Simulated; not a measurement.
# CoH: strain energy, fitted

CoH, Fm-3m, a = 3.702 Å. The structure is a Materials Project entry; whether it is the stable form wasn't checked. The program: PBE, PAW, 420 eV, Γ-centred 16×16×12 mesh on 4 atoms, Gaussian smearing 0.10 eV; collinear spin, largest moment 1.2 μB. Series: uniaxial strain along a, with b, c and atoms relaxed; x is the strain in per cent. The axes a, b, c are those of the computed cell (2.618, 2.618, 3.702 Å), along [1 1 0], [-1 1 0], [0 0 1] of the cell named above. y is the free energy over the unstrained cell, V0 = 6.340 Å³/atom.

| x (%) | y (meV/atom) |
| --- | --- |
| -4.5 | ? |
| -3.0 | 5.81 |
| -1.5 | 1.39 |
| 0.0 | 0.00 |
| 1.5 | 1.24 |
| 3.0 | 4.74 |

**Question.** Fit y = c2 x² + c3 x³ to the other rows, turn c2 into a modulus, and predict the missing energy.

**Answer.** Least squares on the rows shown. y = 0.5860 x² − 0.01985 x³. In eV per unit strain² c2 is 5.860; this is Young's modulus along the axis (E = ½ Y V0 ε²): 2 × 5.860 × 160.2 / (6.340) = 296 GPa. At x = -4.5 the fit asked for gives 13.68 meV/atom. The run gave 13.65 meV/atom, so the fit is 0.03 meV/atom too high, a small miss on the scale of the series. The form still works here, 25 % of the fitted range beyond its end.

Wall time of the runs with 4 atoms in the input, where recorded: PBE single point, 41 s; PBE cell relaxation (5 runs), 1.7 to 2 min each. They ran on one thread (processor not recorded). This isn't a like-for-like benchmark. The program was a development build.
